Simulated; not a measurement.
The system is Mn2B.

```
CELL_PARAMETERS angstrom
-2.57400 2.57400 2.10400
2.57400 -2.57400 2.10400
2.57400 2.57400 -2.10400
ATOMIC_POSITIONS crystal
Mn 0.83700 0.66300 0.50000
Mn 0.33700 0.83700 0.17400
Mn 0.16300 0.33700 0.50000
Mn 0.66300 0.16300 0.82600
B 0.75000 0.75000 0.00000
B 0.25000 0.25000 0.00000
```

Alike in all runs: program unnamed; functional PBEsol; potentials or basis built-in PAW; cutoff 420 eV (not typed: the program's choice for these potentials); k mesh 7 × 7 × 7; occupations fermi-dirac, width 0.05 eV.

Task: Only the start or the spin constraint differs. Which run ends lowest in energy?
A. collinear spin, ferromagnetic start of up to 2 μB; fixed moment 8
B. collinear spin, program default start; fixed moment 0
C. collinear spin, ferromagnetic start of up to 5 μB; fixed moment 20
D. collinear spin, ferromagnetic start of up to 1 μB; fixed moment 4
E. collinear spin, ferromagnetic start of up to 4 μB; fixed moment 16
F. collinear spin, ferromagnetic start of up to 3 μB; fixed moment 12

Result: B.

```csv
start,free energy over the lowest (meV/atom),net moment (μB),site or absolute moments (μB),gap
"collinear spin, program default start; fixed moment 0",0.0,0.00,-,-
"collinear spin, ferromagnetic start of up to 8 μB; fixed moment 32",13821.6,32.00,Mn +4.83; B +1.97,-
"collinear spin, ferromagnetic start of up to 3 μB; fixed moment 12",533.0,12.00,Mn +2.75; B -0.09,-
"collinear spin, ferromagnetic start of up to 4 μB; fixed moment 16",1442.9,16.00,Mn +3.40; B +0.11,-
"collinear spin, ferromagnetic start of up to 6 μB; fixed moment 24",5790.9,24.00,Mn +4.25; B +1.01,-
"collinear spin, ferromagnetic start of up to 2 μB; fixed moment 8",146.1,8.00,Mn +1.92; B -0.10,-
"collinear spin, ferromagnetic start of up to 1 μB; fixed moment 4",29.5,4.00,Mn +0.98; B -0.06,-
"collinear spin, ferromagnetic start of up to 5 μB; fixed moment 20",3245.7,20.00,Mn +3.88; B +0.48,-
```

All polarised runs hold their moment fixed, so the table maps the energy against it. A still lower state may exist.

Caveats: the cell is far from rest, so the order of the states can change on relaxing; the total moment is fixed, so each spin has its own Fermi level; forces of over 1 eV/Å show positions far from the minimum, so gaps and moduli don't describe the material at rest (some runs).

Run times: 8 timed runs behind this (PBEsol single point; inputs of 6 atoms) took 4.4 to 15 s of wall time each (median 9.4 s), on 2 threads of Intel Xeon Platinum 8488C (Sapphire Rapids). Launch command: `dft run input.yaml --threads 2 --pin off --max-ram 5632MiB --backend cpu --events-out ev --progress --plain --runs-dir out`. The hosts were shared, and the program was a development build.
